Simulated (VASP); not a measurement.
**CaF2: single point with PBE**

The system is CaF2.

```
CELL_PARAMETERS angstrom
3.74957 0.00000 0.00000
0.00000 3.74957 0.00000
0.00000 0.00000 3.02289
ATOMIC_POSITIONS crystal
Ca 0.00000 0.00000 0.50000
F 0.00000 0.50000 0.00000
F 0.50000 0.00000 0.00000
```

The cell comes from a database or a generator and needn't be the stable form of this composition.

```
Program             : VASP 6.6.1
Task                : single point
Functional          : PBE
Potentials or basis : VASP PAW PBE potentials, release 64 (Ca_sv, F)
Cutoff              : 520 eV
k mesh              : 8 × 8 × 8
Occupations         : gaussian, width 0.05 eV
Spin                : no spin polarisation
```

```yaml
Pressure: 0.0 GPa
Band_gap_on_the_k_mesh: 5.14 eV, indirect (least direct gap 5.74 eV)
```

Levels at points of the mesh, in eV from the valence-band top:
| k point | band 10 | band 11 | band 12 | band 13 | band 14 | band 15 |
| --- | --- | --- | --- | --- | --- | --- |
| (0.00, 0.00, 0.00) | -1.07 | -0.59 | -0.59 | 5.14 | 6.47 | 7.59 |
| (0.50, 0.00, 0.00) | -1.55 | -1.39 | -1.25 | 6.29 | 7.82 | 8.27 |
| (0.50, 0.50, 0.00) | -1.59 | -1.11 | -0.08 | 7.13 | 7.71 | 9.87 |
| (0.00, 0.00, 0.50) | -2.51 | -0.54 | -0.54 | 8.55 | 8.79 | 9.41 |
| (0.50, 0.00, 0.50) | -1.79 | -1.34 | -1.08 | 8.03 | 8.09 | 9.17 |
| (0.50, 0.50, 0.50) | -2.12 | -0.82 | 0.00 | 6.43 | 7.78 | 7.78 |

Run time: 26 s on 1 thread of Intel(R) Xeon(R) 6975P-C (Granite Rapids), with other jobs on the host, peak memory 0.18 GiB.

A k mesh can miss the band edges. PBE gaps usually lie below the measured ones, often by a third to a half.
